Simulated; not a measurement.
**Energy ranking of SrAsPt structures**

Method: DFT PBE, scalar-relativistic, plane waves, PAW. All cells share a 420 eV cutoff and Γ-centred k meshes spaced at most 0.3 Å⁻¹ (0.19 for metals, 2π included).

Temperature and zero-point effects are left out. Only the structures computed here compete, so a lower one can exist. For metals, differences of a few meV/atom aren't resolved. Spin–orbit coupling is left out. No run is spin-polarised.

```
#                     started from         space group  atoms  V (Å³/atom)  ΔE (meV/atom)  gap on mesh (eV)
1                    database cell  P6_3/mmc (No. 194)      6         24.2              0              0.00
2  sites of a reported LiBeAs cell    P4/nmm (No. 129)      6         24.5            307              0.00
```

The lowest structure: Space group P6_3/mmc (No. 194), hexagonal, a = 4.299 Å, c = 9.070 Å. Around Sr lie 6 As at 3.36 Å and 6 Pt at 3.36 Å; As has 3 Pt at 2.48 Å; Pt has 3 As at 2.48 Å. Its energy against the elements is -1.01 eV/atom. The zero of energy is the lowest elemental structures computed at the same level; no fitted shifts are applied.

Space group P6_3/mmc (No. 194). a = 4.299 Å, b = 4.299 Å, c = 9.070 Å, α = 90.00°, β = 90.00°, γ = 120.00°
```csv
atom,site,symmetry,x,y,z
Sr,2a,-3m.,0.0000,0.0000,0.5000
As,2d,-6m2,0.3333,0.6667,0.7500
Pt,2c,-6m2,0.3333,0.6667,0.2500
```

The second: Space group P4/nmm (No. 129), tetragonal, a = 4.760 Å, c = 6.479 Å. Around Sr lie 2 Pt at 3.24 Å, 4 As at 3.24 Å, 4 Pt at 3.56 Å and 4 Sr at 3.96 Å; As is coordinated by 4 Pt at 2.60 Å, 4 Sr at 3.24 Å and 4 As at 3.37 Å; around Pt lie 4 As at 2.60 Å.

Timing: 9 of the runs behind this took 2.9 s to 3.2 min of wall time each (median 16 s), on 1 to 4 threads of Arm Neoverse V1 or Arm Neoverse V2 (where recorded). Launch command of the longest: `dft run input.yaml --threads 1 --pin off --max-ram 2560MiB --backend cpu --events-out ev --progress --plain --runs-dir out`. Some hosts were shared, so the times are rough. The program was a development build.
